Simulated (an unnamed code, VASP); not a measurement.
# BeSe: VASP beside the unnamed code

```
Be Se
1.0
     0.00000    2.56436    2.56436
     2.56436    0.00000    2.56436
     2.56436    2.56436    0.00000
Be Se
1 1
Direct
  0.00000 0.00000 0.00000
  0.25000 0.25000 0.25000
```

The cell comes from a database or a generator and needn't be the stable form of this composition.

Alike in both runs: functional PBEsol; k mesh 8 × 8 × 8; occupations gaussian, width 0.02 eV; no spin polarisation.

The unnamed code relaxed the structure, and its values are those at the end. VASP's run is a single point on that final structure, the one shown.

```csv
,VASP,unnamed code
version,VASP 6.6.1,unnamed code
potentials or method,"VASP PAW PBE potentials, release 64 (Be, Se)","scalar-relativistic, plane waves, PAW"
plane-wave cutoff (eV),520,420
valence electrons in the cell,8,18
```

```tsv
	VASP	unnamed code	unnamed code less VASP
gap on the k mesh at the Fermi level (eV)	2.45	2.47	+0.016
least direct gap on the mesh (eV)	4.29	4.29	-0.003
pressure (GPa)	0.3	0.0	-0.32
```

The two sets of potentials don't hold the same shells in valence.

Caveats: the PAW data sets were made with another functional, which shifts forces and pressure a little (VASP). A k mesh can miss the band edges.

Run times:

|  | VASP | unnamed code |
| --- | --- | --- |
| wall time | not given | 1.8 s |
| run on | 1 core | 4 threads |
| processor | Intel Xeon 6975P-C (Granite Rapids) | Arm Neoverse V2 |
| launch command | `mpirun -np 1 vasp_std > vasp.out` | `dft run input.yaml --threads 4 --pin off --max-ram 6144MiB --backend cpu --events-out ev --progress --plain --runs-dir out` |

Each run was timed once on a host shared with other jobs, which can slow it. The unnamed code's time covers its whole relaxation, of 4 steps. The unnamed code was a development build. These times show the scale of the cost.
